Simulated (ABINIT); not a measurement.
The system is InP.

```
In P
1.0
     4.16811    0.00000    0.00000
    -2.08406    3.60969    0.00000
     0.00000    0.00000    6.83999
In P
2 2
Direct
  0.33333 0.66667 0.00020
  0.66667 0.33333 0.50020
  0.33333 0.66667 0.37480
  0.66667 0.33333 0.87480
```

Measurements of this composition are mostly on another form, of space group No. 216.

Base run:

| Property | Result |
| --- | --- |
| Program | ABINIT 10.8.3 (patched build) |
| Functional | PBE |
| Potentials or basis | JTH PAW PBE v2.0 |
| Cutoff | 707 eV |
| k mesh | 7 × 7 × 4 |
| Occupations | fermi-dirac, width 0.05 eV |
| Spin | no spin polarisation |

Its results: band gap on the k mesh 0.64 eV, direct; pressure 1.4 GPa.

Problem. The run is repeated on the same cell with these changes: functional from PBE to AM05. What comes out?

Solution. Band gap on the k mesh 0.63 eV, direct; pressure -0.9 GPa.

AM05 binds more tightly than PBE, so the same cell stands under less pressure.

Caveats: spin-orbit coupling is left out, which moves the levels of the heavy elements; the PAW data sets were made with another functional, which shifts forces and pressure a little (some runs).

Wall times with 4 atoms in the input: PBE single point, 95 s; AM05 single point, 1.7 min. They ran on one thread of Arm Neoverse V1. Launch command: `abinit run.abi > log 2>&1`. Each time covers all that its run computed. The hosts were shared with other jobs, which can slow a run.
